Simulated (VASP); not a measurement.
Runs of VASP 6.6.1 on GaN. Symmetry: F-43m, No. 216, cubic system. The conventional cell has a = 4.498 Å, b = 4.498 Å, c = 4.498 Å, α = 90.00°, β = 90.00°, γ = 90.00°. Around Ga (site symmetry -43m) lie 4 N at 1.95 Å. N (site symmetry -43m) has 4 Ga at 1.95 Å as nearest neighbours. The cell is a database's computed one.

| task | cell | cutoff (eV) | smearing | target pressure | gap on the mesh (eV) | pressure (GPa) |
| --- | --- | --- | --- | --- | --- | --- |
| single point | F-43m, 11.38 Å³/atom | 520 | gaussian 0.02 eV | - | 1.72 | (a) |
| relaxation of cell and atoms | relaxed | 600 | gaussian 0.02 eV | - | 1.73 | 0.0 |
| single point | F-43m, 9.5 Å³/atom | 520 | gaussian 0.01 eV | - | 2.86 | 49.6 |
| relaxation of cell and atoms | relaxed to 50 GPa | 600 | gaussian 0.01 eV | 50 GPa | 2.87 | 50.0 |

Alike in all rows: level PBEsol; potentials or basis VASP PAW PBE potentials, release 64 (Ga_d, N); no spin polarisation; k mesh 10 × 10 × 10.

**Question.** Fill in the values left out.

**Answer.** (a) -0.2.

Caveats: the PAW data sets were made with another functional, which shifts forces and pressure a little; the pressure on the cell as given is tens of GPa (some runs); the cell is relaxed towards a set pressure, so the enthalpy falls and the energy may rise (some runs); the volume moved by over 15 % at a fixed basis, so the end points are rough (some runs).

A k mesh can miss the band edges, and the runs leave out spin-orbit coupling on Ga.

Wall times with 2 atoms in the input: PBEsol single point (2 runs), 9.3 to 10 s each; PBEsol cell relaxation (2 runs), 42 s to 1.8 min each. They ran on one MPI rank of Intel Xeon Platinum 8488C (Sapphire Rapids). Launch command: `mpirun -np 1 vasp_std > vasp.out`. This isn't a like-for-like benchmark. The hosts were shared, so the times are rough.
